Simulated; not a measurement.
## Trial structures of KCl

KCl was placed in 11 structures, taken from a database of computed structures, borrowed from other compounds or built from prototypes, and relaxed with PBEsol and then r2SCAN+rVV10, symmetry kept. Energies are static, from a final single point; gaps are the least over its mesh and special points. Computed values for non-magnetic cells; some structures come from databases, others from prototypes and may be hypothetical.

```csv
start,ends in,volume (Å³/atom),"energy, r2SCAN+rVV10 (meV/atom)","gap, r2SCAN+rVV10 (eV)",shaken (PBEsol)
FeSi type (No. 198),Fm-3m,30.34,0,5.81,returns (16 atoms)
database cell Fm-3m (2 atoms),Fm-3m,30.35,0,5.81,returns (16 atoms)
CsCl type,Pm-3m,26.05,30,5.86,returns (8 atoms)
BN type (No. 160),F-43m,42.09,175,5.24,returns (16 atoms)
BP type (No. 216),F-43m,42.10,175,5.24,returns (16 atoms)
CsCl type (No. 221),Pm-3m,26.01,30,5.87,returns (16 atoms)
HgF type (No. 139),I4/mmm,47.14,118,5.33,not tested
BeO type (No. 186),P6_3/mmc,37.63,89,5.23,returns (16 atoms)
h-MgO type,P6_3/mmc,37.65,88,5.22,returns (8 atoms)
wurtzite,P6_3/mmc,37.67,88,5.22,returns (8 atoms)
rocksalt,Fm-3m,30.35,0,5.81,returns (8 atoms)
```
Energies count from the lowest cell; the last column tells what a randomly displaced small cell does when relaxed without symmetry, which tests only the distortions that fit it.

Of the symmetric cells the lowest is the one started from rocksalt, which ends in Fm-3m (No. 225), 30 meV an atom below the next (CsCl type (No. 221)). Other structures, not tried here, could lie lower.

The start from database cell Fm-3m (2 atoms), FeSi type (No. 198) relaxes into the same structure as rocksalt. The start from CsCl type relaxes into the same structure as CsCl type (No. 221). The start from wurtzite, BeO type (No. 186) relaxes into the same structure as h-MgO type. The start from BN type (No. 160) relaxes into the same structure as BP type (No. 216).

The cells in order of energy (the first three):
- rocksalt: Fm-3m, 30.35 Å³ an atom. Around K lie 6 Cl at 3.12 Å; around Cl lie 6 K at 3.12 Å.
- CsCl type (No. 221): Pm-3m, 26.01 Å³ an atom. K has 8 Cl at 3.23 Å; Cl has 8 K at 3.23 Å.
- h-MgO type: P6_3/mmc, 37.65 Å³ an atom. Around K lie 5 Cl at 3.06–3.10 Å; around Cl lie 5 K at 3.06–3.10 Å.

The lowest symmetric cell:
```
K Cl
1.0
     0.00000    3.11917    3.11917
     3.11917    0.00000    3.11917
     3.11917    3.11917    0.00000
K Cl
1 1
Direct
  0.00000 0.00000 0.00000
  0.50000 0.50000 0.50000
```

Wall-clock times: r2SCAN+rVV10 single point (11 runs, 2 to 8 atoms), 3 to 27 s each on 2 threads; r2SCAN+rVV10 relaxation (11 runs, 2 to 8 atoms), 5.2 to 77 s each on 2 threads; PBEsol relaxation (21 runs, 2 to 16 atoms), 1.3 s to 2.4 min each on 2 threads, plus one NVIDIA H100 GPU for 6 of the runs. They ran on 2 threads of AMD EPYC 7R13 (Zen 3) or Arm Neoverse V2, plus one NVIDIA H100 GPU for 6 of the runs. Launch command of the longest: `dft run input.yaml --threads 2 --pin off --max-ram 2211MiB --backend cpu --events-out ev --progress --plain --runs-dir out`. Each time covers all that its run computed. The hosts were shared, and the program was a development build.
